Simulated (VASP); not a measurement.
Crystal: MgRh.

```
Rh Mg
1.0
     3.09920    0.00000    0.00000
     0.00000    3.09920    0.00000
     0.00000    0.00000    3.09920
Rh Mg
1 1
Direct
  0.50000 0.50000 0.50000
  0.00000 0.00000 0.00000
```

* Program: VASP 6.6.1
* Task: single point
* Functional: PBE
* Potentials or basis: VASP PAW PBE potentials, release 64 (Rh_pv, Mg)
* Cutoff: 900 eV
* k mesh: 12 × 12 × 12
* Occupations: methfessel-paxton, width 0.05 eV
* Spin: no spin polarisation

On this cell: pressure 2.6 GPa; largest force zero by symmetry; band gap on the k mesh none (metal or under the smearing width).

The same run follows on a disturbed copy (grid = ENCUT=900 k=12x12x12 ISMEAR=1 SIGMA=0.05 PREC=Accurate EDIFF=1e-08 LREAL=False ADDGRID=False LASPH=True; atoms moved at random, drawn with an rms of 0.1 Å):

```
Rh Mg
1.0
     3.09920    0.00000    0.00000
     0.00000    3.09920    0.00000
     0.00000    0.00000    3.09920
Rh Mg
1 1
Direct
  0.51536 0.47232 0.53515
  0.99827 0.99476 0.98125
```

**Question.** What changes?

**Answer.** The energy (extrapolated to zero smearing) moves by +52.5 meV/atom; pressure 4.1 GPa; largest force 1.130 eV/Å; band gap on the k mesh none (metal or under the smearing width).

Forces on the atoms (eV/Å):
```
Rh  -0.335  0.437 -0.986
Mg   0.335 -0.437  0.986
```

Stress tensor (GPa, compression positive):
```
 4.58 -0.37  0.82
-0.37  4.47 -1.07
 0.82 -1.07  3.30
```

Of two timed runs behind this (PBE single point; inputs of 2 atoms), the shorter needed 30 s of wall time and the longer 4.7 min, on one MPI rank of Intel Xeon 6975P-C (Granite Rapids). Launch command: `mpirun -np 1 vasp_std > vasp.out`. The hosts were shared with other jobs.
